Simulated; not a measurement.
Geometry optimisation: input, command and trajectory.

```yaml
crystal:
  lattice:
    - [3.1937224163, 0.0, 0.0]
    - [0.0, 4.6207974655, 0.0]
    - [0.0, 0.0, 4.9583903675]
  atoms:
    - { symbol: Ag, position: [0.5, 0.0, 0.4952055853] }
    - { symbol: Ag, position: [0.0, 0.5, 0.3522978269] }
    - { symbol: Ag, position: [0.5, 0.5, 0.834008675] }
    - { symbol: Sb, position: [0.0, 0.0, -0.0015120872] }
basis:
  ecutwfc: 420
kpoints:
  mp_grid: { grid: [14, 10, 8] }
hamiltonian:
  xc: pbesol
scf:
  occupations: { method: gaussian, width: 0.1 }
output:
  forces: true
  stress: true
  eigenvalues: true
relax:
  adjacent_minimum: "off"
  f_tol: 0.01
  max_steps: 30
  cell: { stress_tol: 0.1, fix: [volume] }
```

```bash
dft run input.yaml --threads 1 --pin off --max-ram 2560MiB --backend cpu --events-out ev --progress --plain --runs-dir out
```

The calculation used DFT PBEsol, scalar-relativistic, plane waves, PAW.

The volume is held at 0.97 times that of the relaxed cell.

Of 4 frames 3 are shown, positions in Å and forces in eV/Å; the SCF threshold varies from step to step. Steps run on the plane waves of an earlier cell, with a Pulay correction in the pressure. The basis is chosen afresh for the last frame, the zero of the energies, and at times for earlier ones too; energy and pressure can step there, also at an unchanged geometry. Where two frames share a geometry here, they differ by under 2 meV/atom and 0.3 GPa.

```xyz
4
Lattice="3.1937 0.0000 0.0000 0.0000 4.6208 0.0000 0.0000 0.0000 4.9584" Properties=species:S:1:pos:R:3:forces:R:3 pbc="T T T" step=1 free_energy_over_end_meV_per_atom=0.12 pressure_GPa=3.22
Ag    1.5969    0.0000    2.4554    0.0000    0.0000   -0.0047
Ag    0.0000    2.3104    1.7468    0.0000    0.0000   -0.0265
Ag    1.5969    2.3104    4.1353    0.0000    0.0000    0.0418
Sb    0.0000    0.0000   -0.0075    0.0000    0.0000   -0.0106
4
Lattice="3.1841 0.0000 0.0000 0.0000 4.6305 0.0000 0.0000 0.0000 4.9630" Properties=species:S:1:pos:R:3:forces:R:3 pbc="T T T" step=2 free_energy_over_end_meV_per_atom=0.02 pressure_GPa=3.15
Ag    1.5920    0.0000    2.4574    0.0000    0.0000    0.0005
Ag    0.0000    2.3152    1.7430    0.0000    0.0000    0.0137
Ag    1.5920    2.3152    4.1474    0.0000    0.0000   -0.0176
Sb    0.0000    0.0000   -0.0100    0.0000    0.0000    0.0034
4
Lattice="3.1815 0.0000 0.0000 0.0000 4.6333 0.0000 0.0000 0.0000 4.9640" Properties=species:S:1:pos:R:3:forces:R:3 pbc="T T T" step=4 free_energy_over_end_meV_per_atom=0.00 pressure_GPa=3.15
Ag    1.5907    0.0000    2.4584    0.0000    0.0000    0.0006
Ag    0.0000    2.3167    1.7444    0.0000    0.0000    0.0001
Ag    1.5907    2.3167    4.1456    0.0000    0.0000   -0.0040
Sb    0.0000    0.0000   -0.0088    0.0000    0.0000    0.0032
```

Time: 7.9 min on 1 thread of Arm Neoverse N1 (shared host), peak memory 0.75 GiB.